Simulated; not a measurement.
Relax this structure to zero stress and force, keeping its symmetry:

```cif
data_structure
_symmetry_space_group_name_H-M 'P 1'
_symmetry_Int_Tables_number 1
_cell_length_a 5.0293
_cell_length_b 5.0293
_cell_length_c 5.0293
_cell_angle_alpha 130.072
_cell_angle_beta 130.072
_cell_angle_gamma 73.291
_cell_volume 72.72
loop_
_atom_site_label
_atom_site_type_symbol
_atom_site_fract_x
_atom_site_fract_y
_atom_site_fract_z
_atom_site_occupancy
Mo1 Mo 0.25929 0.25929 0.00000 1
Mo2 Mo 0.00929 0.50929 0.50000 1
Mo3 Mo 0.49071 0.99071 0.50000 1
Mo4 Mo 0.74071 0.74071 0.00000 1
N1 N 0.00000 0.00000 0.00000 1
N2 N 0.75000 0.25000 0.50000 1
```

Computed with an electronic-structure code, DFT PBE, scalar-relativistic, plane waves, PAW.

Settings: cutoff 420 eV, Γ-centred mesh 12×12×12 on the computed 6-atom cell, Gaussian smearing of 0.10 eV; no spin polarisation.

Q: What does it relax to?

A: The volume decreases by 0.01 Å³/atom to 12.11 Å³/atom, and the energy falls by 0.5 meV/atom. Final structure:
```cif
data_structure
_symmetry_space_group_name_H-M 'I4_1/amd:1'
_symmetry_Int_Tables_number 141
_cell_length_a 4.2534
_cell_length_b 4.2534
_cell_length_c 8.0294
_cell_angle_alpha 90.000
_cell_angle_beta 90.000
_cell_angle_gamma 90.000
_cell_volume 145.27
loop_
_atom_site_label
_atom_site_type_symbol
_atom_site_symmetry_multiplicity
_atom_site_Wyckoff_symbol
_atom_site_fract_x
_atom_site_fract_y
_atom_site_fract_z
_atom_site_occupancy
Mo1 Mo 8 e 0.00000 0.00000 0.26068 1
N1 N 4 a 0.00000 0.00000 0.00000 1
```

Course of the relaxation (steps run on the plane waves of an earlier cell, and the basis is chosen afresh near the end, so energy and pressure can step there; trial steps that raised the energy were taken back; energies are free energies):

```
step E − E_final (meV/atom) largest force component (eV/Å) P (GPa) V (Å³/atom)
   1                     0.5                           0.090     0.11        12.12
   2                     0.0                           0.010     0.84        12.07
   3                     0.6                           0.040    -1.85        12.17
   4                     0.0                           0.002    -0.02        12.11
   5                     0.0                           0.002    -0.02        12.11
   6                     0.0                           0.001     0.00        12.11
   7                     0.0                           0.001     0.00        12.11
```

Timing: a run of the PBE cell relaxation behind this (6 atoms in its input) took 4.3 min on one thread of Arm Neoverse V1, with a peak memory of 0.61 GiB. Launch command: `dft run input.yaml --threads 1 --pin off --max-ram 2560MiB --backend cpu --events-out ev --progress --plain --runs-dir out`. The host was shared, and the program was a development build.
